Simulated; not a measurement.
# Calculated 87Rb nuclear quadrupole resonance for RbHSeO4

Cell: a computed structure from the Materials Project (it need not be an observed phase), taken as it stands.

```
Rb H Se O
1.0
     4.56875    0.00000    0.00000
     0.00000    7.47748    0.00000
     0.00000    0.00000   12.85284
Rb H Se O
4 4 4 16
Direct
  0.82014 0.44973 0.87830
  0.17986 0.94973 0.62170
  0.67986 0.55027 0.37830
  0.32014 0.05027 0.12170
  0.27765 0.82506 0.88645
  0.72235 0.32506 0.61355
  0.22235 0.17494 0.38645
  0.77765 0.67494 0.11355
  0.73116 0.96006 0.87434
  0.26884 0.46006 0.62566
  0.76884 0.03994 0.37434
  0.23116 0.53994 0.12566
  0.57966 0.07400 0.78066
  0.42034 0.57400 0.71934
  0.92034 0.92600 0.28066
  0.07966 0.42600 0.21934
  0.84369 0.08270 0.97148
  0.15631 0.58270 0.52852
  0.65631 0.91730 0.47148
  0.34369 0.41730 0.02852
  0.98814 0.82424 0.82981
  0.01186 0.32424 0.67019
  0.51186 0.17576 0.32981
  0.48814 0.67576 0.17019
  0.46957 0.81796 0.92817
  0.53043 0.31796 0.57183
  0.03043 0.18204 0.42817
  0.96957 0.68204 0.07183
```

Sites (sets of like atoms) are named by element and the number of their first atom in this list.

Computed with an electronic-structure code: DFT, r2SCAN, plane waves and PAW, scalar-relativistic, 500 eV cutoff, Γ-centred 5×3×2 k-points, Fermi–Dirac smearing 0.02 eV.

87Rb: I = 3/2, Q = 133.5 mb (year-2017 value). Static lattice, zero field.

**Question.** At which frequencies do the 87Rb NQR lines lie?

**Answer.** For I = 3/2 there is one line, ν = (|C_Q|/2)(1 + η²/3)^½.

```
site       atoms  V_zz (10²¹ V/m²)  C_Q (MHz)     η  line frequencies (MHz)
  Rb  1, 2, 3, 4              2.43       7.84  0.88                    4.40
```

**Question.** And for Rb-85 (I = 5/2, Q = 276.0 mb) on Rb?

**Answer.** C_Q scales with Q to 16.2 MHz, with lines at 3.96, 4.37, 8.33 MHz.

The largest force is 0.4 eV/Å, so the atoms aren't at the calculated equilibrium and relaxing them would move these values. Without spin–orbit coupling (the program notes it for Rb) the gradients can shift by some per cent, and by up to a factor of two, as the program warns.

Timing: the run behind this (28 atoms in its input) took 2.1 min of wall time on one thread of Intel Xeon Platinum 8488C (Sapphire Rapids). Command: `dft run input.yaml --threads 1 --pin off --max-ram 2560MiB --backend cpu --events-out ev --progress --plain --runs-dir out`. The host was shared with other jobs. The program was a development build.
